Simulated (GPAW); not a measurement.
SnSeS:

```
Sn Se S
1.0
     3.76020    0.00000    0.00000
    -1.88010    3.25643    0.00000
     0.00000    0.00000    6.36403
Sn Se S
1 1 1
Cartesian
  0.0000 2.1710 0.0487
  0.0000 0.0000 4.8221
  1.8801 1.0855 1.4933
```

The cell comes from a database or a generator and needn't be the stable form of this composition.

- Program: GPAW 26.7.0
- Task: relaxation of cell and atoms
- Functional: PBEsol
- Potentials or basis: PAW data sets generated in the run's folder for this functional
- Cutoff: 600 eV
- Basis: pw
- k mesh: 7 × 7 × 4
- Occupations: fermi-dirac, width 0.05 eV
- Spin: no spin polarisation

At the start: pressure -0.9 GPa; volume 25.98 Å³/atom.

Question: How do energy, volume and symmetry change on relaxing?

Answer: Over 13 steps the energy falls by 3.3 meV/atom and the volume is 24.49 Å³/atom (-5.7 %); space group P3m1 (No. 156, to 0.05 Å).

The path:
```tsv
step	energy change (eV)	largest force (eV/Å)	pressure (GPa)	volume (Å³)
1	0.0000	0.0251	-0.92	77.93
2	-0.0010	0.0357	-0.79	77.76
3	-0.0047	0.1201	0.13	76.57
4	-0.0050	0.1041	0.13	76.50
5	-0.0059	0.0226	-0.04	76.28
6	-0.0059	0.0159	-0.07	76.28
7	-0.0063	0.0388	-0.23	76.16
8	-0.0067	0.0768	-0.30	75.92
9	-0.0076	0.1470	-0.32	75.18
10	-0.0084	0.1784	-0.22	74.22
11	-0.0092	0.1366	-0.06	73.53
12	-0.0097	0.0437	0.04	73.38
13	-0.0098	0.0074	0.03	73.47
```

Final structure:
```
CELL_PARAMETERS angstrom
3.73072 0.00000 0.00000
-1.86536 3.23089 0.00000
0.00000 0.00000 6.09552
ATOMIC_POSITIONS crystal
Sn 0.33333 0.66667 0.00781
Se 0.00000 0.00000 0.74546
S 0.66667 0.33333 0.24677
```

Caveat: the real-space grid changes only in steps as the cell moves; this functional lacks dispersion, which binds the layers, so the pressure and a relaxed spacing across them are unreliable.

Run time: the PBEsol cell relaxation behind this (3 atoms in its input) took 2.8 min (wall time) on one thread of AMD EPYC 9R45 (Zen 5). The host was shared, so the time is rough.
